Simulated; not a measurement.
Crystal: YC2.

```
CELL_PARAMETERS angstrom
-1.83855 1.83855 3.09410
1.83855 -1.83855 3.09410
1.83855 1.83855 -3.09410
ATOMIC_POSITIONS crystal
Y 0.00000 0.00000 0.00000
C 0.60490 0.60490 0.00000
C 0.39510 0.39510 0.00000
```

Base run:

```yaml
Program: an electronic-structure code
Functional: PBEsol
Potentials_or_basis: built-in PAW
Cutoff: "420 eV (not typed: the program's choice for these potentials)"
k_mesh: 10 × 10 × 10
Occupations: fermi-dirac, width 0.05 eV
Spin: no spin polarisation
Hubbard_terms: Y d U = 3 eV
```

Its results: band gap on the k mesh none (metal or under the smearing width); pressure -0.2 GPa; largest force 0.360 eV/Å.

Task: After a change of settings the same cell gave: band gap on the k mesh none (metal or under the smearing width); pressure -2.5 GPa; largest force 0.211 eV/Å. Which change was it?
A. hubbard terms from Y d U = 3 eV to Y d U = 6 eV
B. hubbard terms from Y d U = 3 eV to none; hubbard projectors from ortho-atomic (the default) to none
C. hubbard terms from Y d U = 3 eV to Y d U = 1 eV

Result: C.

Caveats: U without spin polarisation on a metal has little footing; the PAW data sets come from PBE, with cores solved anew for the run's functional, which leaves a small shift of forces and pressure; the U is typed as a test and isn't derived for this compound.

Timing: 8 timed runs behind this (inputs of 3 atoms) took 5.3 to 6.8 s of wall time each (median 6.7 s), on 2 threads of Arm Neoverse V2. Launch command: `dft run input.yaml --threads 2 --pin off --max-ram 5632MiB --backend cpu --events-out ev --progress --plain --runs-dir out`. The hosts were shared, and the program was a development build.
